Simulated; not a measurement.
## Ba on an O site in BaZrO$_{3}$

All numbers below come from DFT PBE, scalar-relativistic, plane waves, PAW. Run with 420 eV cutoff, 2×2×2 k-mesh, shifted by half a step, Gaussian smearing of 0.01 eV, no spin polarisation.

Host crystal, relaxed:

```cif
data_structure
_symmetry_space_group_name_H-M 'P 1'
_symmetry_Int_Tables_number 1
_cell_length_a 4.2268
_cell_length_b 4.2268
_cell_length_c 4.2268
_cell_angle_alpha 90.000
_cell_angle_beta 90.000
_cell_angle_gamma 90.000
_cell_volume 75.52
loop_
_atom_site_label
_atom_site_type_symbol
_atom_site_fract_x
_atom_site_fract_y
_atom_site_fract_z
_atom_site_occupancy
Ba1 Ba 0.00000 0.00000 0.00000 1
Zr1 Zr 0.50000 0.50000 0.50000 1
O1 O 0.50000 0.00000 0.50000 1
O2 O 0.50000 0.50000 0.00000 1
O3 O 0.00000 0.50000 0.50000 1
```

Supercell of 40 atoms, rows in host cell vectors: 2 0 0; 0 0 -2; 0 2 0. Atoms relax at the host's cell, keeping the symmetry that the supercell leaves at the site. The cell is small, so energies carry finite-size errors of tenths of an eV. The host's Kohn–Sham gap is 3.18 eV. Atoms are taken from and returned to the elements' standard states.

Spin-orbit coupling is left out, which matters for the bands and energies of heavy elements.

Defect: Ba on an O site set at (0.500, 0.000, 0.500) of the host cell. Before relaxation its nearest neighbours are 2 Zr at 2.11 Å.

```json
{"charge": "0", "E_f at the valence band top (eV)": "16.67", "moment (μB)": "0.00", "largest move (Å)": "0.25", "atoms near the site": "2 Zr at 2.36 Å"}
```

Run times: 5 of the runs behind this took 3.5 to 39 s of wall time each (median 11 s), on 1 to 4 threads of AMD EPYC 9R45 (Zen 5) or Arm Neoverse V1 (where recorded). Among them: PBE single point, 5.3 s on 4 threads; PBE relaxation, 14 s on 4 threads. The times give a sense of scale, and aren't a controlled comparison. Some machines were shared, so the times are rough. The program was a development build.
